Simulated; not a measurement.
**Cu3Pt under changes of volume**

One of the cells (12.766 Å³/atom); the others are scaled copies at fixed shape and fractional positions:

```
Pt Cu
1.0
     3.71000    0.00000    0.00000
     0.00000    3.71000    0.00000
     0.00000    0.00000    3.71000
Pt Cu
1 3
Direct
  0.00000 0.00000 0.00000
  0.50000 0.50000 0.00000
  0.50000 0.00000 0.50000
  0.00000 0.50000 0.50000
```

```yaml
Program: an electronic-structure code
Functional: r2SCAN
Potentials_or_basis: all-electron LAPW, scalar-relativistic
Cutoff: 271 eV (chosen from the basis error)
Basis_error_allowed: 0.002 eV/atom
k_mesh: 7 × 7 × 7
Occupations: fermi-dirac, width 0.05 eV
Spin: no spin polarisation
```

```csv
volume (Å³/atom),energy over the lowest point (meV/atom),pressure (GPa)
12.000,?,?
12.256,3.31,4.2
12.511,0.00,0.1
12.766,2.84,-3.6
13.022,11.12,-6.8
13.277,24.19,-9.6
13.532,41.47,-12.0
```

**Question.** What does the run at 12.000 Å³/atom give?

**Answer.** Energy over the lowest point 13.60 meV/atom; pressure 8.8 GPa.

Worked out: A Birch-Murnaghan fit of order 3 (a polynomial in V^(-2/3)) to the other rows has its minimum at 12.52 Å³/atom with B0 = V·E''(V) = 189 GPa and B' = 5.1. It gives 13.62 meV/atom at 12.000 Å³/atom, against the run's 13.60, and -dE/dV = 8.8 GPa, against 8.8.

Energies are extrapolated to zero smearing.

Time and hardware: 7 timed runs behind this (r2SCAN single point; inputs of 4 atoms) needed 15 to 16 s of wall time each (median 16 s), on 2 threads of Arm Neoverse V1. Launch command: `dft run input.yaml --threads 2 --pin off --max-ram 8192MiB --backend cpu --events-out ev --progress --plain --runs-dir out`. The hosts were shared with other jobs. The program was a development build.
